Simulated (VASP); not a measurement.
Runs of VASP 6.6.1 on HBr. Symmetry: Fmmm, No. 69, orthorhombic system. Conventional cell: a = 5.555 Å, b = 5.640 Å, c = 6.063 Å, α = 90.00°, β = 90.00°, γ = 90.00°. H (site symmetry mmm) is surrounded by 6 Br at 2.78 to 3.03 Å. Around Br (site symmetry mmm) lie 6 H at 2.78 to 3.03 Å. 

```csv
task,level,cell,gap on the mesh (eV),pressure (GPa)
electric field gradients,PBE,as given,none,-7.1
single point,PBE,as given,none,-7.1
single point,PBEsol,as given,none,(a)
electric field gradients,PBE,"volume scaled by 1.06, PAW files",none,-6.9
```

Alike in all rows: potentials or basis VASP PAW PBE potentials, release 64 (H, Br); no spin polarisation; k mesh 7 × 7 × 7; cutoff (eV) 520; smearing fermi-dirac 0.02 eV.

Problem. Fill in the values left out.

Solution. (a) -8.5.

Caveats: the PAW data sets were made with another functional, which shifts forces and pressure a little (some runs).

A k mesh can miss the band edges, and the runs leave out spin-orbit coupling on Br.

A gap of «none» marks a metal or a gap under the smearing width.

Time and hardware: 4 timed runs behind this (inputs of 2 atoms) took 17 to 23 s of wall time each, on one MPI rank of AMD EPYC 9R45 (Zen 5) or Intel Xeon Platinum 8488C (Sapphire Rapids). The hosts were shared, so the times are rough.
